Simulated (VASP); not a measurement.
Runs of VASP 6.6.1 on MgSe. It takes space group Fm-3m (No. 225, cubic). Conventional cell: a = 5.451 Å, b = 5.451 Å, c = 5.451 Å, α = 90.00°, β = 90.00°, γ = 90.00°. Se (site symmetry m-3m) is surrounded by 6 Mg at 2.73 Å. Around Mg (site symmetry m-3m) lie 6 Se at 2.73 Å. 

```tsv
task	level	potentials or basis	spin	cell	k mesh	cutoff (eV)	smearing	k mesh for the DOS	ions in elastic constants	grid for exact exchange (PRECFOCK)	exchange at q = 0	other keys	mesh quality	gap on the mesh (eV)	pressure (GPa)	largest force (eV/Å)
single point	PBEsol	VASP PAW PBE potentials, release 64 (Se, Mg)	off	as given	8 × 8 × 8	520	gaussian 0.1 eV	-	-	-	-	-	not flagged	(a)	-0.1	-
single point	BEEF-vdW	VASP PAW PBE potentials, release 64 (Se_GW, Mg_GW)	SOC, no magnetisation	atoms moved at random, drawn with an rms of 0.05 Å	6 × 6 × 6	550	gaussian 0.05 eV	-	-	-	-	-	not flagged	-	2.8	0.09
optical spectrum	AM05+D4	VASP PAW PBE potentials, release 64 (Se, Mg)	off	atoms moved at random, drawn with an rms of 0.15 Å	8 × 8 × 8	800	gaussian 0.05 eV	-	-	-	-	ENCUT = 800	not flagged	1.81	-0.8	0.26
dielectric tensor	HF+D4	VASP PAW PBE potentials, release 64 (Se, Mg)	off	volume scaled by 1.15	4 × 4 × 4	520	fermi-dirac 0.1 eV	-	-	Fast	truncated	-	coarse	8.26	-	-
```

Estimate the missing entries.

(a) 1.76.

Caveats: some runs use coarse meshes; the PAW data sets were made with another functional, which shifts forces and pressure a little; spectra need much finer meshes, so this one isn't converged (some runs); independent-particle spectra lack excitons (some runs).

A k mesh can miss the band edges, and rows without SOC leave out spin-orbit coupling on Se.

Run times: 4 timed runs behind this (inputs of 2 atoms) took 12 s to 9 min of wall time each, on one MPI rank of Intel Xeon Platinum 8559C (Emerald Rapids). Of these: PBEsol single point, 12 s; BEEF-vdW single point with spin-orbit coupling, 3.4 min. Launch command of the longest: `mpirun -np 1 vasp_std > vasp.out`. Each time covers all that its run computed. The hosts were shared, so the times are rough.
